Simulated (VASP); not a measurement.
Ni3Sn:

```
Ni Sn
1.0
     0.00000    2.99000    2.99000
     2.99000    0.00000    2.99000
     2.99000    2.99000    0.00000
Ni Sn
3 1
Direct
  0.50000 0.50000 0.50000
  0.25000 0.25000 0.25000
  0.75000 0.75000 0.75000
  0.00000 0.00000 0.00000
```

- Program: VASP 6.6.1
- Task: relaxation of cell and atoms
- Functional: PBE
- Potentials or basis: VASP PAW PBE potentials, release 64 (Ni, Sn_d)
- Cutoff: 600 eV
- k mesh: 12 × 12 × 12
- Occupations: gaussian, width 0.1 eV
- Spin: no spin polarisation

At the start: pressure -3.3 GPa; volume 13.37 Å³/atom.

Problem. Where does the relaxation end?

Solution. Over 4 steps the energy falls by 2.9 meV/atom and the volume is 13.08 Å³/atom (-2.1 %); space group Fm-3m (No. 225, to 0.05 Å).

Step by step:
| step | energy change (eV) | largest force (eV/Å) | pressure (GPa) | volume (Å³) |
| --- | --- | --- | --- | --- |
| 1 | 0.0000 | 0.0000 | -3.33 | 53.46 |
| 2 | -0.0014 | 0.0000 | 3.23 | 51.34 |
| 3 | -0.0115 | 0.0000 | -0.08 | 52.36 |
| 4 | -0.0115 | 0.0000 | 0.06 | 52.34 |

Final structure:
```
CELL_PARAMETERS angstrom
0.00000 2.96887 2.96887
2.96887 0.00000 2.96887
2.96887 2.96887 0.00000
ATOMIC_POSITIONS crystal
Ni 0.50000 0.50000 0.50000
Ni 0.25000 0.25000 0.25000
Ni 0.75000 0.75000 0.75000
Sn 0.00000 0.00000 0.00000
```

Timing: the PBE cell relaxation behind this (4 atoms in its input) took 5.8 min (wall time) on one MPI rank of AMD EPYC 9R45 (Zen 5). The command was `mpirun -np 1 vasp_std > vasp.out`. The host was shared, so the time is rough.
